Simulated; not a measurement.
# Ag$_{3}$SI: computed properties

Level of theory: DFT PBE, scalar-relativistic, plane waves, PAW.

Settings: cutoff 420 eV, Γ-centred mesh 6×6×6 on the computed 5-atom cell, Gaussian smearing of 0.02 eV; no spin polarisation.

The structure is relaxed at this level of theory with its symmetry kept. Whether it is the stable form of this composition wasn't checked.

```
CELL_PARAMETERS angstrom
3.48349 2.01120 2.86485
-3.48349 2.01120 2.86485
0.00000 -4.02239 2.86485
ATOMIC_POSITIONS crystal
Ag 0.53355 0.88012 0.02238
Ag 0.02238 0.53355 0.88012
Ag 0.88012 0.02238 0.53355
S 0.03674 0.03674 0.03674
I 0.49611 0.49611 0.49611
```

```json
{
 "Space group": "R3 (No. 146)",
 "Volume per atom": "162.5 bohr³",
 "Formation energy from the elements' standard states (uncorrected)": "-0.092 eV/atom",
 "Kohn–Sham band gap": "0.51 eV, indirect from (0.068, 0.354, -0.406) to Γ",
 "Löwdin character of the top 1 eV of the valence band": "Ag 4d 33 %, I 5p 33 %, S 3p 28 %",
 "Löwdin character of the lowest 1 eV of the conduction band": "Ag 5s 45 %, S 3p 19 %, S 3s 12 %, I 5p 11 %, Ag 4d 7 %",
 "Electron masses at the edge by Cartesian direction of the standard setting (m_e; degenerate bands sorted by energy; no spin-orbit coupling)": "x: 0.15; y: 0.15; z: 0.17",
 "Hole masses at the edge by Cartesian direction of the standard setting (m_e; degenerate bands sorted by energy; no spin-orbit coupling)": "x: 2.2; y: 1.0; z: 1.0",
 "Bader charges (e)": "Ag (3 in the cell) 0.33, S (1 in the cell) -0.67, I (1 in the cell) -0.31"
}
```

Spin-orbit coupling is left out, which matters for the bands of heavy elements.

Cost: 3 runs of about 4.7 core-minutes in all, on Arm Neoverse V2 (shared hosts).